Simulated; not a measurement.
NbRh under changes of volume

One of the cells (15.249 Å³/atom); the others are scaled copies at fixed shape and fractional positions:

```
CELL_PARAMETERS angstrom
4.51000 0.00000 0.00000
0.00000 2.81300 0.00000
0.00000 0.00000 4.80800
ATOMIC_POSITIONS crystal
Rh 0.75000 0.50000 0.32800
Rh 0.25000 0.50000 0.67200
Nb 0.75000 0.00000 0.81800
Nb 0.25000 0.00000 0.18200
```

```yaml
Program: an electronic-structure code
Functional: LDA
Potentials_or_basis: built-in PAW
Cutoff: "420 eV (not typed: the program's choice for these potentials)"
k_mesh: 6 × 9 × 6
Occupations: fermi-dirac, width 0.05 eV
Spin: no spin polarisation
```

```csv
volume (Å³/atom),energy over the lowest point (meV/atom),pressure (GPa),largest force (eV/Å)
14.334,28.42,13.7,0.714
14.639,8.48,7.4,0.690
14.944,0.00,1.7,0.667
15.249,1.78,-3.4,0.647
15.554,12.76,-8.0,0.628
15.859,31.97,-12.0,0.611
16.164,?,?,?
```

**Question.** What does the run at 16.164 Å³/atom give?

**Answer.** Energy over the lowest point 58.55 meV/atom; pressure -15.7 GPa; largest force 0.595 eV/Å.

Worked out: A Birch-Murnaghan fit of order 3 (a polynomial in V^(-2/3)) to the other rows has its minimum at 15.04 Å³/atom with B0 = V·E''(V) = 257 GPa and B' = 4.4 at fixed shape and positions, which overstates the stiffness. It gives 58.57 meV/atom at 16.164 Å³/atom, against the run's 58.55, and -dE/dV = -15.8 GPa, against -15.7.

Energies are extrapolated to zero smearing.

Caveats: the PAW data sets come from PBE, with cores solved anew for the run's functional, which leaves a small shift of forces and pressure.

Run times: 7 timed runs behind this (LDA single point; inputs of 4 atoms) needed 3.1 to 5.2 s of wall time each (median 3.6 s), on 2 threads of Arm Neoverse V2. Launch command: `dft run input.yaml --threads 2 --pin off --max-ram 5632MiB --backend cpu --events-out ev --progress --plain --runs-dir out`. The hosts were shared, so the times are rough. The program was a development build.
